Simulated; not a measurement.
Cu3Sn (Fm-3m)

Computed with DFT r2SCAN, scalar-relativistic, plane waves, PAW.

Cutoff 500 eV; k points 12×12×12 on the computed 4-atom cell (Γ-centred); Gaussian smearing, width 0.10 eV; no spin polarisation.

The structure is relaxed at this level of theory with its symmetry kept. Whether it is the stable form of this composition wasn't checked.

```
Cu Sn
1.0
     0.00000    3.04061    3.04061
     3.04061    0.00000    3.04061
     3.04061    3.04061    0.00000
Cu Sn
3 1
Cartesian
  3.0406 3.0406 3.0406
  4.5609 4.5609 4.5609
  1.5203 1.5203 1.5203
  0.0000 0.0000 0.0000
```

```
Space group                                                       : Fm-3m (No. 225)
Volume per atom                                                   : 14.06 Å³
Formation energy from the elements' standard states (uncorrected) : +0.087 eV/atom
Generalised Kohn–Sham band gap                                    : none (metal)
Density of states at the Fermi level                              : 0.84 states/eV per cell
Löwdin character within 0.5 eV of the Fermi level                 : Sn 5p 45 %, Cu 3d 24 %, Cu 4s 10 %, unprojected 14 %
Bulk modulus                                                      : 126 GPa
Its pressure derivative                                           : 5.3
Bader charges (e)                                                 : Cu (1 in the cell) 0.02, Cu (2 in the cell) -0.11, Sn (1 in the cell) 0.19
```

Cost: 6 runs of about 4.5 core-minutes in all, on Intel Xeon Platinum 8259CL (Skylake/Cascade Lake) (shared hosts).